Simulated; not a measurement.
## LuAs, space group Fm-3m: a relaxation of the ions

Program: the program's Python interface.

`relax_luas.py`
```python
# -*- coding: utf-8 -*-
import warnings

import dft as az
from ase.data import atomic_numbers
import numpy as np
import spglib

config = {
    "extra_bands": 12,
    "occupations": "Methfessel-Paxton",
    "width_ev": 0.1,
    "functional": "revpbe",
    "mesh": (6, 6, 6),
}


def main():
    warnings.simplefilter("ignore", az.DeckWarning)

    luas = (
        az.Lattice.of([0.0, 2.838191, 2.838191], [2.838191, 0.0, 2.838191], [2.838191, 2.838191, 0.0])
        .atom("Lu", [0.5, 0.5, 0.5])
        .atom("As", [0.0, 0.0, 0.0])
    )

    model = luas.move(1, to=[-0.008808, 0.008808, 0.008808]).calculation()
    model = model.scf(extra_bands=config["extra_bands"])
    model = model.occupations(config["occupations"], width=config["width_ev"])
    model = model.mixing("broyden").functional(config["functional"])
    model = model.kpoints(*config["mesh"])
    model = model.relax()
    steps = []


    def collect(event):
        if event["event"] == "relax_step":
            steps.append(event["data"])


    done = model.session().plan().execute(on_event=collect)
    summary = done.report
    print("step   energy (eV)     max force (eV/A)  SCF")
    for s in steps:
        print(f"{s['step']:4d} {s['lagrangian_ev']:15.5f} {s['allowed_force_max_ev_ang']:12.4f} {s['n_scf']:5d}")

    first, last = steps[0], steps[-1]
    symbols = [site.symbol for site in done.lattice.sites]
    print(f"energy gained {first['lagrangian_ev'] - last['lagrangian_ev']:.4f} eV in {len(steps) - 1} steps")

    moved = np.linalg.norm(np.array(last["positions_ang"]) - np.array(first["positions_ang"]), axis=1)
    print("displacement by atom (A):", " ".join(f"{s}:{d:.3f}" for s, d in zip(symbols, moved)))

    fractions = [site.position_frac for site in done.lattice.sites]
    numbers = [atomic_numbers[s] for s in symbols]
    for tolerance in (1e-3, 1e-2, 1e-1):
        print(f"space group at {tolerance} A:", spglib.get_spacegroup((done.lattice.cell_ang, fractions, numbers), symprec=tolerance))

    print(f"free energy      {summary['free_energy_ev']:.5f} eV")
    print(f"per atom         {summary['free_energy_ev'] / len(done.lattice.sites):.5f} eV")
    print(f"SCF iterations   {summary['n_iterations']}  (converged: {summary['converged']})")


if __name__ == "__main__":
    main()
```

Running `python relax_luas.py` prints:
```text
step   energy (eV)     max force (eV/A)  SCF
   1    -19604.30976       0.2579     5
   2    -19604.31308       0.1757     5
   3    -19604.31608       0.0003     4
   4    -19604.31608       0.0009     4
energy gained 0.0063 eV in 3 steps
displacement by atom (A): Lu:0.025 As:0.025
space group at 0.001 A: Fm-3m (225)
space group at 0.01 A: Fm-3m (225)
space group at 0.1 A: Fm-3m (225)
free energy      -19604.31608 eV
per atom         -9802.15804 eV
SCF iterations   4  (converged: True)
```

Reading the output:
- The settings weren't tested for convergence.
- The mesh is modest for a metal, so energies can be off by several to tens of meV an atom and pressures by half a GPa or more; differences at equal mesh fare better.
- Energies along a relaxation are free energies. A last row that repeats the one before re-solves the same geometry more tightly.
- This cell is a computed structure, which may not be the phase found in nature.
- The whole script took 7.7 s on 1 thread of Intel(R) Xeon(R) Platinum 8488C (Sapphire Rapids), on a shared host, peak memory 0.46 GiB.

(A comment or docstring line of the script was reworded after the run, the code is as it ran; lines on the test bed's own set-up are left out of the output.)
